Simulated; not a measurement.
# SiC (Moissanite 3C) (F-43m): further runs

Runs on SiC (Moissanite 3C). Level: HF. Tasks: band structure, single point, equation of state.

Program: an electronic-structure code. These are calculated values, not measurements. Logs are shortened: lines on timing, memory, paths and dates and some standing lists are left out, and cuts for length are marked.

**Measured values to compare with.**

“Insight into the structural, elastic and electronic properties of a new orthorhombic 6O-SiC polytype”, 2020, pmc:7200658 quotes, for a bulk crystal of SiC: band gap 2.4 eV (indirect).

The results are compared with them further down.

### 1 Starting point

It takes space group F-43m (No. 216, cubic). The conventional cell has a = 4.358 Å, b = 4.358 Å, c = 4.358 Å, α = 90.00°, β = 90.00°, γ = 90.00°. Si (site symmetry -43m) is surrounded by 4 C at 1.89 Å. C (site symmetry -43m) has 4 Si at 1.89 Å as nearest neighbours.

### 2 Band structure, HF

Contents of input.yaml:

```yaml
crystal:
  lattice:
    - [0.0, 2.179, 2.179]
    - [2.179, 0.0, 2.179]
    - [2.179, 2.179, 0.0]
  atoms:
    - { symbol: Si, position: [0.0, 0.0, 0.0] }
    - { symbol: C, position: [0.75, 0.75, 0.75] }
hamiltonian:
  xc: hf
  pseudopotentials: { kind: paw }
kpoints:
  mp_grid: { grid: [6, 6, 6] }
  band_path:
    path:
      - [[0.0, 0.0, 0.0], [0.5, 0.0, 0.5], [0.5, 0.25, 0.75], [0.375, 0.375, 0.75], [0.0, 0.0, 0.0], [0.5, 0.5, 0.5], [0.625, 0.25, 0.625], [0.5, 0.25, 0.75], [0.5, 0.5, 0.5], [0.375, 0.375, 0.75]]
      - [[0.625, 0.25, 0.625], [0.5, 0.0, 0.5]]
    npoints: 4
scf:
  occupations: { method: fermi_dirac, width: 0.05 }
  n_extra_bands: 6
output:
  forces: true
  stress: true
  eigenvalues: true
  fatbands: false
```

Potentials or basis: built-in PAW.

Run with:

```console
$ dft run input.yaml --threads 2 --pin off --max-ram 5632MiB --backend cpu --events-out ev --progress --plain --runs-dir out
```

Log:

```text
Warning: output.stress: scf.convergence.dr2_threshold = 1e-7 eV (the SCF's general default) is looser than the 2e-10 eV advised for a printed stress (1e-10 eV for each atom of the cell: 2). What an SCF threshold leaves in a stress goes as its square root, and in the free energy as the threshold itself, and one threshold admits the most on a small cell: of the crystals measured, under no hybrid functional and no lock of the moments, on runs that ended without the residual-converged pass, on stresses that held no estimate of that error, the worst erred by over 100 MPa in a component at 1e-7 eV an atom and by under 5 at 1e-10. Set scf.convergence.dr2_threshold to 2e-10 eV or tighter. The threshold is an SCF's pass mark: one that does not reach it within its budget of iterations ends unconverged, or closes short of it on a stop that the run arms, and scf.convergence.dr2_threshold's page says what that costs each kind of run
Warning: output.stress: scf.exx.energy_threshold = 1e-6 eV is looser than the 2e-8 eV advised for a stress under a hybrid functional (1e-8 eV for each atom of the cell: 2). Every SCF of the exchange loop can meet its threshold on dr2 while the loop round them stops early: no threshold on dr2 bounds what that leaves in the stress. Set scf.exx.energy_threshold to 2e-8 eV or tighter. The threshold is the loop's pass mark: a loop that does not reach it within its budget of cycles ends unconverged, and scf.exx.energy_threshold's page has the law
Warning: RAYON_NUM_THREADS=2 ignored (pool sized by the plan → 2); use --threads N
scf.n_extra_bands = 6 over 4 filled bands (N_el = 8.0): the run solves 10 bands
Engine: dft, x86_64-unknown-linux-gnu
Pseudopotentials: kind: paw
Pseudopotential: Si, paw, valence charge 4, recommended cutoff 420 eV (normal), Si.paw
Pseudopotential: C, paw, valence charge 4, recommended cutoff 420 eV (normal), C.paw
Functional definition: HF
  exchange = exact_x
  correlation = 0
Crystal: 2 atoms, lattice volume = 20.692 Å³
Basis set: ecut = 420 eV, 411 PW (Γ)
Bands: 10, of which v1, the nominal top of the filled ones, is band 4 counted from 1 (3 counted from 0)
Symmetry: 24 space group operations
Space group: F-43m (ITA 216), of the structure as read, at distance tolerance 2.7e-5 Å
k-points: 16 of 216 (time reversal used)
Non-local potential: Si, projectors of the file, l = 0: 2, l = 1: 2, l = 2: 2
Non-local potential: C, projectors of the file, l = 0: 2, l = 1: 2, l = 2: 1
PAW form: soft (Blöchl's): semilocal exchange-correlation on the pseudo side does not see the compensation charge
PAW frozen core: Si, regenerated for the run's functional, and the local potential with it (the file was generated under x = pbe(κ = 0.804, μ = 0.2195149727645171), c = pbe(β = 0.06672455060314922))
PAW frozen core: C, regenerated for the run's functional, and the local potential with it (the file was generated under x = pbe(κ = 0.804, μ = 0.2195149727645171), c = pbe(β = 0.06672455060314922))
PAW one-centre angular grid: Si, 110 points (default); XC on 64 Gauss nodes
PAW one-centre angular grid: C, 110 points (default); XC on 64 Gauss nodes
Initial density: superposition of atomic densities (neutral atoms: chi_scale 0, normalization atom), corrected by the library's trained network
Initial wavefunctions: pseudopotential atomic-orbital guess
Functional: x = pbe(κ = 0.804, μ = 0.2195149727645171), c = none, warm-up for x = 0 pbe(κ = 0.804, μ = 0.2195149727645171) + 1 exact, c = none
SCF iter   1: F=—  HF=-866.114309 eV  |F-HF|=—  |Δ(HF+E_count)|=         —  Δρ=1.22e-2  dr2=3.56e-2  ethr=1.77e-3  ⟨swp⟩=6.8  Hψ=778  notcnv=0
preconditioner: auto → none  [insulator: Δε(μ)=1.824 eV  Ē_g=16.428 eV  σ=0.050 eV  W_gap=1.00  n_scr=0 (ndim 8)  ℏωp=23.1 eV  f_vac=0.000  D(μ)=0.00/eV (n_scr^D=0)]
iter 2 solved again at ethr=2.33e-5 eV; its pass at ethr=4.45e-4 eV (dr2=1.87e-3 eV) is discarded
SCF iter   2: F=—  HF=-866.103810 eV  |F-HF|=—  |Δ(HF+E_count)|=   1.05e-2  Δρ=3.08e-3  dr2=1.90e-3  ethr=2.33e-5  ⟨swp⟩=2.1  Hψ=633  notcnv=0  defer=2
SCF iter   3: F=-866.103314 eV  HF=-866.103324 eV  |F-HF|=1.05e-5  |Δ(HF+E_count)|=   4.86e-4  Δρ=1.02e-3  dr2=2.09e-4  ethr=2.33e-5  ⟨swp⟩=2.2  Hψ=232  notcnv=0  defer=2
SCF 1 stopped early in 3 iterations: F = -866.103314 eV  dr2 = 2.09e-4
Initial density: handed on by an earlier stage of this run
Initial wavefunctions: those handed on with the density
Functional: x = 0 pbe(κ = 0.804, μ = 0.2195149727645171) + 1 exact, c = none
Frozen-core exchange: fock
SCF iter   1: F=—  HF=-869.839242 eV  |F-HF|=—  |Δ(HF+E_count)|=         —  Δρ=1.81e-2  dr2=3.62e-2  ethr=2.61e-5  ⟨swp⟩=5.4  Hψ=735  notcnv=0
preconditioner: auto → none  [insulator: Δε(μ)=8.113 eV  Ē_g=27.817 eV  σ=0.050 eV  W_gap=1.00  n_scr=0 (ndim 8)  ℏωp=23.1 eV  f_vac=0.000  D(μ)=0.00/eV (n_scr^D=0)]
SCF iter   2: F=—  HF=-869.816322 eV  |F-HF|=—  |Δ(HF+E_count)|=   2.29e-2  Δρ=7.77e-3  dr2=3.94e-2  ethr=2.61e-5  ⟨swp⟩=3.0  Hψ=385  notcnv=0
SCF iter   3: F=—  HF=-869.811303 eV  |F-HF|=—  |Δ(HF+E_count)|=   5.02e-3  Δρ=1.74e-4  dr2=3.13e-2  ethr=2.61e-5  ⟨swp⟩=3.0  Hψ=384  notcnv=0
SCF iter   4: F=—  HF=-869.915398 eV  |F-HF|=—  |Δ(HF+E_count)|=   1.04e-1  Δρ=3.19e-3  dr2=1.23e-2  ethr=3.27e-8  ⟨swp⟩=5.0  Hψ=625  notcnv=0
SCF iter   5: F=—  HF=-869.934932 eV  |F-HF|=—  |Δ(HF+E_count)|=   1.95e-2  Δρ=8.07e-4  dr2=5.05e-4  ethr=3.27e-8  ⟨swp⟩=5.0  Hψ=601  notcnv=0
SCF iter   6: F=-869.935767 eV  HF=-869.935780 eV  |F-HF|=1.39e-5  |Δ(HF+E_count)|=   8.48e-4  Δρ=2.95e-4  dr2=3.47e-5  ethr=3.27e-8  ⟨swp⟩=4.2  Hψ=469  notcnv=0
SCF 2 stopped early in 6 iterations: F = -869.935767 eV  dr2 = 3.47e-5
hybrid outer 1: dexx = +1.850e-1 eV, tail = 6.50e-4 eV
Frozen-core exchange: fock
SCF iter   1: F=—  HF=-869.935278 eV  |F-HF|=—  |Δ(HF+E_count)|=         —  Δρ=3.98e-4  dr2=2.33e-5  ethr=4.06e-5  ⟨swp⟩=2.9  Hψ=357  notcnv=0
preconditioner: auto → none  [insulator: Δε(μ)=8.680 eV  Ē_g=27.937 eV  σ=0.050 eV  W_gap=1.00  n_scr=0 (ndim 8)  ℏωp=23.1 eV  f_vac=0.000  D(μ)=0.00/eV (n_scr^D=0)]
SCF iter   2: F=—  HF=-869.935282 eV  |F-HF|=—  |Δ(HF+E_count)|=   4.10e-6  Δρ=1.97e-4  dr2=4.58e-6  ethr=2.25e-7  ⟨swp⟩=3.4  Hψ=272  notcnv=0
SCF iter   3: F=—  HF=-869.935281 eV  |F-HF|=—  |Δ(HF+E_count)|=   1.23e-6  Δρ=7.64e-5  dr2=1.83e-6  ethr=5.42e-8  ⟨swp⟩=3.0  Hψ=293  notcnv=0
SCF iter   4: F=—  HF=-869.935281 eV  |F-HF|=—  |Δ(HF+E_count)|=   2.13e-7  Δρ=2.15e-5  dr2=8.13e-8  ethr=1.35e-8  ⟨swp⟩=2.2  Hψ=242  notcnv=0
SCF iter   5: F=-869.935281 eV  HF=-869.935281 eV  |F-HF|=3.01e-9  |Δ(HF+E_count)|=   2.02e-9  Δρ=5.34e-6  dr2=4.38e-9  ethr=6.85e-10  ⟨swp⟩=3.3  Hψ=404  notcnv=0
SCF 3 converged in 5 iterations: F = -869.935281 eV  dr2 = 4.38e-9
  Residual-converged pass: ⟨swp⟩=2.7  Hψ=242  notcnv=0  max |occ|·‖R‖ = 2.4e-6 eV (tolerance 2.4e-6 eV)  dr2=4.40e-9  dr2_onsite=3.22e-10  max |Δocc| = 0.0e0
hybrid outer 2: dexx = +2.826e-5 eV, tail = 2.62e-6 eV, Δε = 1.77e-2 eV (about 1.49e-3 eV left of the loop's levels)
Frozen-core exchange: fock
SCF iter   1: F=—  HF=-869.935294 eV  |F-HF|=—  |Δ(HF+E_count)|=         —  Δρ=4.73e-5  dr2=3.13e-7  ethr=1.64e-7  ⟨swp⟩=3.2  Hψ=375  notcnv=0
preconditioner: auto → none  [insulator: Δε(μ)=8.682 eV  Ē_g=27.939 eV  σ=0.050 eV  W_gap=1.00  n_scr=0 (ndim 8)  ℏωp=23.1 eV  f_vac=0.000  D(μ)=0.00/eV (n_scr^D=0)]
SCF iter   2: F=—  HF=-869.935294 eV  |F-HF|=—  |Δ(HF+E_count)|=   1.06e-8  Δρ=2.61e-5  dr2=7.76e-8  ethr=3.29e-9  ⟨swp⟩=2.6  Hψ=234  notcnv=0
SCF iter   3: F=—  HF=-869.935294 eV  |F-HF|=—  |Δ(HF+E_count)|=   2.22e-8  Δρ=1.11e-5  dr2=4.49e-8  ethr=9.48e-10  ⟨swp⟩=3.0  Hψ=284  notcnv=0
SCF iter   4: F=-869.935294 eV  HF=-869.935294 eV  |F-HF|=1.49e-9  |Δ(HF+E_count)|=   1.00e-8  Δρ=2.75e-6  dr2=2.82e-9  ethr=3.53e-10  ⟨swp⟩=2.1  Hψ=228  notcnv=0
SCF 4 converged in 4 iterations: F = -869.935294 eV  dr2 = 2.82e-9
  Residual-converged pass: ⟨swp⟩=3.0  Hψ=277  notcnv=0  max |occ|·‖R‖ = 2.3e-6 eV (tolerance 2.4e-6 eV)  dr2=2.70e-9  dr2_onsite=3.62e-11  max |Δocc| = 0.0e0
hybrid outer 3: dexx = +2.475e-7 eV, tail = 2.40e-8 eV, Δε = 4.95e-4 eV (about 5.69e-5 eV left of the loop's levels), ΔF = 6.01e-17 eV/Å (tail 7.07e-17)
NSCF: frozen V_eff on 42 k-points
hybrid SCF converged: 3 outer / 15 inner (+3 warm-up), last move |dexx| = 2.47e-7 eV, tail = 2.40e-8 eV
Stability not checked: this state was not tested for a lower state beside it, because the functional holds exact exchange (a hybrid, or Hartree-Fock), whose exchange loop this test does not read (fock_operator; see scf.lower_state_search)
Free energy (F): -869.935294 eV
Frozen-core exchange: fock
Harris-Foulkes:  -869.935294 eV  (|F-HF|=1.49e-9)
Internal energy: -869.935294 eV  (E = F + TS)
E sigma→0 (E₀):  -869.935294 eV
Fermi energy:    11.034931 eV
--- Per-component energies (eV) ---
  E_band       = -11.262669
  E_kinetic    = 137.197825
  E_local      = -103.110050  (includes V_loc(G=0)·N_el)
  E_nonlocal   = 47.963645
  E_hartree    = 33.545625
  E_xc         = 0.000000
  E_vxc        = 0.000000  (∫ρ·V_xc dr)
  E_exx        = -75.054208  (= α·E_x^exact, valence–valence)
  E_paw        = -625.456453  (= ΣΔE_a)
  E_vpaw       = -10.296306  (= ΣTr[D̂ρ^β])
  E_aug_tail   = 0.000011  (compensation charges beyond the density's cutoff)
  E_ewald      = -284.783780
  E_core_change = -0.237905  (= ΣΔE_core)
  E_smearing   = -0.000000  (= −TS)
  E_closure    = -0.000004  (closes the sum)
  Σ components = -869.935294   (vs F -869.935294, Δ=0.00e0)
--- Forces (eV/Å), atoms counted from 1 ---
  atom   1  Si    -0.00000000     0.00000000     0.00000000
  atom   2  C      0.00000000     0.00000000     0.00000000
  max |Σ_I F_I| component: 2.22e-16 eV/Å
--- Stress (GPa, compression-positive) ---
        1.455940       0.000000       0.000000
       -0.000000       1.455940       0.000000
       -0.000000       0.000000       1.455940
  P = ⅓ Tr σ = 1.4559 GPa (14.559 kbar)
--- Band table (eV; the first three rows and the last of 16) ---
  k-point 0: bands = ["-14.7352", "6.6939", "6.6939", "6.6939", "21.8573", "22.6959", "22.6959", "22.6959", "30.8595", "30.8595"]
  k-point 1: bands = ["-14.0219", "3.5921", "6.2658", "6.2658", "21.6789", "23.4011", "23.4011", "24.3547", "29.0078", "29.0078"]
  k-point 2: bands = ["-12.0255", "-1.6485", "5.5583", "5.5583", "20.8500", "23.0784", "23.0784", "26.3510", "30.8378", "30.8378"]
  k-point 15: bands = ["-8.1453", "-3.1172", "0.7583", "1.1739", "18.4870", "22.2826", "27.3987", "28.9914", "31.9945", "35.2737"]
```

Run time: 51 s. Hardware: 2 threads of AMD EPYC 7B13 (Zen 3), shared host; peak memory 0.66 GiB.

What came out:

- Free energy: -869.9353 eV
- Pressure: 1.5 GPa
- Band gap on the k mesh: 8.68 eV, indirect (least direct gap 12.97 eV)
- Band gap along the path: 8.68 eV, indirect (least direct gap 12.97 eV)

Levels at the corners of the path, in eV from the valence-band top:
```csv
point,band 1,band 2,band 3,band 4,band 5,band 6,band 7,band 8
Γ,-21.43,0.00,0.00,0.00,15.16,16.00,16.00,16.00
X,-15.02,-10.50,-4.29,-4.29,8.68,12.17,25.08,25.08
W,-14.77,-9.45,-6.58,-5.89,13.32,18.49,18.93,19.21
K,-15.05,-9.78,-7.20,-3.47,10.79,16.51,21.99,22.88
Γ,-21.43,0.00,0.00,0.00,15.16,16.00,16.00,16.00
L,-16.87,-11.44,-1.43,-1.43,13.86,15.82,15.82,19.66
U,-15.05,-9.78,-7.20,-3.47,10.79,16.51,21.99,22.88
W,-14.77,-9.45,-6.58,-5.89,13.32,18.49,18.93,19.21
L,-16.87,-11.44,-1.43,-1.43,13.86,15.82,15.82,19.66
K,-15.05,-9.78,-7.20,-3.47,10.79,16.51,21.99,22.88
U,-15.05,-9.78,-7.20,-3.47,10.79,16.51,21.99,22.88
X,-15.02,-10.50,-4.29,-4.29,8.68,12.17,25.08,25.08
```

Caveat: the PAW data sets come from PBE, with cores solved anew for the run's functional, which leaves a small shift of forces and pressure; the thresholds are loose for stress.

(Continued in part 2 of 2.)
